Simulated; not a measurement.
**What a change of settings does to a run on InSb**

The cell is COD entry 9008853, as deposited and not checked against the literature; nothing was relaxed. The listed cell was then made from it by scaling, straining or moving an atom.

First run: DFT, PBE, all-electron PAW with datasets made for the crystal, scalar-relativistic.

Command: `dft run input.yaml --threads 1 --pin off --max-ram 3072MiB --backend cpu --events-out ev --progress --plain --runs-dir out` The run took 24 s on 1 thread of Arm Neoverse V2, with other jobs on the host, peak memory 0.75 GiB.

```yaml
crystal:
  lattice:
    - [-0.097173, 3.1905135, 3.1905135]
    - [3.1905135, -0.097173, 3.1905135]
    - [3.1905135, 3.1905135, -0.097173]
  atoms:
    - { symbol: In, position: [0.0, 0.0, 0.0] }
    - { symbol: Sb, position: [0.75, 0.75, 0.75] }
kpoints:
  mp_grid: { grid: [10, 10, 10] }
scf:
  occupations: { method: fermi_dirac, width: 0.03 }
hamiltonian:
  xc: pbe
  pseudopotentials: { kind: all_electron, datasets: crystal }
output:
  forces: true
  stress: true
  eigenvalues: true
  efg: { contact_densities: true }
```

Result: converged; pressure 3.36 GPa; largest force 0.520 eV/Å; gap on the k mesh 0.13 eV; 8 SCF iterations.

Spin–orbit coupling is left out, though it moves levels of the heavy atoms by tenths of an eV or more.

The input is then changed:

```diff
@@ -8,5 +8,5 @@
     - { symbol: Sb, position: [0.75, 0.75, 0.75] }
 kpoints:
-  mp_grid: { grid: [10, 10, 10] }
+  mp_grid: { grid: [10, 10, 10], shift: [0.5, 0.5, 0.5] }
 scf:
   occupations: { method: fermi_dirac, width: 0.03 }
```

(1) Predict the outcome of the changed run.

Results:

(1) It converged; energy at zero smearing -0.7 meV/atom from the first run; pressure 3.36 GPa; largest force 0.521 eV/Å; gap on the k mesh 0.39 eV (the mesh can miss the band edges); 8 SCF iterations.
